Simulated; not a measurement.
Wanted: the native input for a run.

```yaml
Task: relaxation of cell and atoms
Functional: LDA
Potentials_or_basis: built-in PAW
Cutoff: "420 eV (not typed: the program's choice for these potentials)"
k_mesh: 5 × 7 × 3
Occupations: fermi-dirac, width 0.05 eV
Spin: no spin polarisation
Hubbard_terms: Zr d U = 6.2 eV
Hubbard_projectors: ortho-atomic (the default)
Double_counting: fll (the default)
```

ZrS3:

```
Zr S
1.0
     5.17848    0.00000    0.00000
     0.00000    3.65162    0.00000
    -1.18822    0.00000    9.12082
Zr S
2 6
Direct
  0.71524 0.25000 0.34821
  0.28476 0.75000 0.65179
  0.47662 0.75000 0.17619
  0.52338 0.25000 0.82381
  0.76214 0.75000 0.55279
  0.23786 0.25000 0.44721
  0.12574 0.25000 0.82409
  0.87426 0.75000 0.17591
```

The cell comes from a database or a generator and needn't be the stable form of this composition.

One way to write it, as run:

input.yaml

```yaml
crystal:
  lattice:
    - [5.1784842734, 0.0, 0.0]
    - [0.0, 3.65162466, 0.0]
    - [-1.1882176588, 0.0, 9.120816197]
  atoms:
    - { symbol: Zr, position: [0.71524155, 0.25, 0.34821327] }
    - { symbol: Zr, position: [0.28475845, 0.75, 0.65178673] }
    - { symbol: S, position: [0.47661566, 0.75, 0.17618738] }
    - { symbol: S, position: [0.52338434, 0.25, 0.82381262] }
    - { symbol: S, position: [0.76213642, 0.75, 0.55279375] }
    - { symbol: S, position: [0.23786358, 0.25, 0.44720625] }
    - { symbol: S, position: [0.12573562, 0.25, 0.82409441] }
    - { symbol: S, position: [0.87426438, 0.75, 0.17590559] }
hamiltonian:
  xc: lda
  pseudopotentials: { kind: paw }
  hubbard: { sites: [{ species: Zr, l: d, u_eff: 6.2 }] }
kpoints:
  mp_grid: { grid: [5, 7, 3] }
scf:
  occupations: { method: fermi_dirac, width: 0.05 }
output:
  forces: true
  stress: true
relax:
  f_tol: 0.01
  max_steps: 40
  cell: { stress_tol: 0.05 }
```

Potentials or basis: built-in PAW.

Run with:

```bash
$ dft run input.yaml --threads 4 --pin off --max-ram 10240MiB --backend cpu --events-out ev --progress --plain --runs-dir out
```

Results of the run:

```
Relaxed volume                         : 20.52 Å³/atom
Relaxed cell                           : a = 5.054 Å, b = 3.694 Å, c = 8.861 Å, α = 90.00°, β = 97.34°, γ = 90.00°
Space group after relaxing (to 0.05 Å) : P2_1/m (No. 11)
Energy gained by relaxing              : 8.7 meV/atom
Ionic steps                            : 8
Pressure after relaxing                : 0.0 GPa
Band gap on the k mesh                 : 1.63 eV
```

Caveat: odd divisions of the mesh miss points on the zone boundary, where band edges often lie, so the gap on the mesh can be too wide; the plane-wave basis is chosen anew once the cell has moved, so the energies of steps on either side of that aren't comparable; the PAW data sets come from PBE, with cores solved anew for the run's functional, which leaves a small shift of forces and pressure.

Wall time 60 s on 4 threads of Arm Neoverse N1, with other jobs on the host, peak memory 0.71 GiB.
